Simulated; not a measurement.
ZnSe at -3 GPa: from Born charge to LO–TO splitting and polaron coupling

Computed with DFT PBEsol, scalar-relativistic, plane waves, PAW. Settings: 420 eV plane-wave cutoff, Γ-centred 8×8×8 mesh, fixed occupations. No spin polarisation. Phonons by linear response, acoustic sum rule imposed.

The cell, relaxed at -3 GPa:
```
CELL_PARAMETERS angstrom
0.00000 2.86576 2.86576
2.86576 0.00000 2.86576
2.86576 2.86576 0.00000
ATOMIC_POSITIONS crystal
Zn 0.00000 0.00000 0.00000
Se 0.75000 0.75000 0.75000
```

The run warned that the force constants aren't converged on this k mesh, so the frequencies and all that is formed from them are rough.

Linear response gives ν_TO = 190.7 cm⁻¹, Born charges ±2.099 e (positive on Zn) and ε∞ = 7.613. The primitive cell holds 47.071 Å³, and the masses are 65.380 and 78.971 amu.

Question: Find ν_LO and the static dielectric constant.

Answer: The long-wave field adds a restoring force: ω_LO² − ω_TO² = Z*²e²/(ε_vac ε∞ μV). In these units ν_LO² − ν_TO² = 4.92064×10⁷ Z*²/(μ V ε∞) cm⁻², with μ = m₁m₂/(m₁ + m₂) = 35.768 amu: 16920 cm⁻². So ν_LO = √(190.7² + 16920) = 230.8 cm⁻¹, and the run gives 230.8. Lyddane–Sachs–Teller then gives ε0 = ε∞ (ν_LO/ν_TO)² = 11.16, against 11.16 in the run (it forms both from the same three quantities, so the match checks the arithmetic only). Between ν_TO and ν_LO the dielectric function is negative and an undamped crystal reflects fully: a reststrahlen band from 43.3 to 52.4 μm.

Question: What do the Clausius–Mossotti polarisability and the Szigeti charge come to?

Answer: With the Lorentz local field, α = (3V/4π)(ε∞ − 1)/(ε∞ + 2) = 7.73 Å³ for the pair, and e_S = 3Z*/(ε∞ + 2) = 0.66 e. The Born charge includes the electrons' response to the dipole's own local field, and e_S takes that enhancement out. The Lorentz field assumes point-like polarisable ions, a poor picture once ε∞ is this large, since the electron clouds then overlap or are shared, so both numbers are formal here.

Question: How strongly does a slow electron couple to the LO mode?

Answer: For one isotropic parabolic band, Fröhlich's constant is α_F = (1/ε∞ − 1/ε0) √(m* Ry/ħω_LO), with Ry = 13.606 eV, ħω_LO = 28.6 meV and m* in free-electron masses: α_F = 0.0417 × 21.80 × √m* = 0.91 √m*. The band mass isn't part of this run; for m* = 0.1, 0.3 and 1 it gives 0.29, 0.50, 0.91. In weak coupling the polaron lies α_F ħω_LO below the band edge (14 meV at m* = 0.3) with a mass m*(1 + α_F/6); past α_F of about 5 or 6 that expansion fails. A semilocal functional's ε∞ tends to be too large, which taken alone lowers α_F.

Cost: 1 run of about 1.2 core-minutes, on Arm Neoverse V2 (shared hosts).

The Born charge lies close to the nominal valence of two, but this doesn't make ZnSe a fully ionic crystal. It is a dynamical charge: moving the sublattices changes the hybridisation between Zn 4s and Se 4p states and drives charge along the partly covalent bonds. The same polarisable bonds give the large ε∞, so electrons rather than ionic displacements supply most of the static screening. They also weaken the long-range field behind the LO–TO splitting, which stays moderate despite the sizeable Born charge.

ε∞ is clearly above the measured ambient value for ZnSe. The main cause is probably the functional's too-small band gap, which makes virtual interband transitions too easy, while the stretched lattice may add to it.

For the light, s-like conduction electrons of ZnSe, the estimates suggest weak polaron coupling, with a large polaron rather than self-trapping. The result doesn't carry over directly to holes, whose degenerate, anisotropic p-like bands call for a multiband treatment.
